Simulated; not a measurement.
Infrared modes and screening in MgZn2O3 (P-3m1)

Perturbation theory with PBEsol in a plane-wave code on the PBEsol cell, ground state and force constants on a 9×9×4 mesh. (Simulation; spin polarisation is off.)

Space group P-3m1 (No. 164), trigonal; conventional cell a = 3.009 Å, c = 7.334 Å, 9.58 Å³ an atom. Around Mg lie 6 O at 2.10 Å; around Zn lie 6 O at 2.13–2.14 Å; around O lie 3 Mg at 2.10 Å and 3 Zn at 2.14 Å; around O lie 6 Zn at 2.13 Å.

```yaml
crystal:
  lattice:
    - [3.00881, 0.00000, 0.00000]
    - [-1.50441, 2.60571, 0.00000]
    - [0.00000, 0.00000, 7.33422]
  atoms:
    - { symbol: Mg, position: [0.00000, 0.00000, 0.00000] }
    - { symbol: Zn, position: [0.33333, 0.66667, 0.66823] }
    - { symbol: Zn, position: [0.66667, 0.33333, 0.33177] }
    - { symbol: O, position: [0.33333, 0.66667, 0.16174] }
    - { symbol: O, position: [0.66667, 0.33333, 0.83826] }
    - { symbol: O, position: [0.00000, 0.00000, 0.50000] }
```

Optical modes without the longitudinal term:
```tsv
ω (cm⁻¹)	degeneracy	IR intensity, summed over the level ((D/Å)²/amu)
117	2	0.00
141	2	2.21
221	2	23.13
252	1	0.00
274	1	22.81
296	2	0.00
345	2	35.00
364	1	5.98
540	1	0.00
558	1	1.90
```

All optical modes at Γ are real, from 117 to 558 cm⁻¹ without the longitudinal term; this says nothing of other wave vectors. With the long-range field the highest mode reaches 624 cm⁻¹. Of the real levels 6 are infrared active, the strongest at 345 cm⁻¹.

The electronic dielectric tensor ε∞ is 4.57 along x and y, 4.44 along z. With the ions relaxed, ε⁰ is 20.8 along x and y, 17.6 along z. Born charges, averaged over directions: Mg +2.19, Zn +2.28, O -2.29 to -2.24 e.

For comparison, on the r2SCAN cell the mean ε∞ is 4.04 with r2SCAN (ground state on 9×9×4; least gap 2.62 eV in its run on 12×12×4 and the special points), 4.45 with PBE (ground state on 9×9×4; least gap 1.97 eV in its run on 12×12×4 and the special points).

Cost: 8 timed runs behind this took 1.8 to 82 s of wall time each (median 8.9 s), on 4 threads of Intel Xeon 6975P-C (Granite Rapids). Of these: PBE band structure (6 atoms), 1.8 s; r2SCAN single point (6 atoms), 2.9 s; PBE relaxation (6 atoms), 6.8 s; PBEsol relaxation (6 atoms), 7.9 s; r2SCAN relaxation (6 atoms), 10 s; PBEsol phonon run, 64 s. Launch command: `dft run input.yaml --threads 4 --pin off --max-ram 5529MiB --backend cpu --events-out ev --progress --plain --runs-dir out`. The times give a sense of scale, and aren't a controlled comparison. The hosts were shared, and the program was a development build.
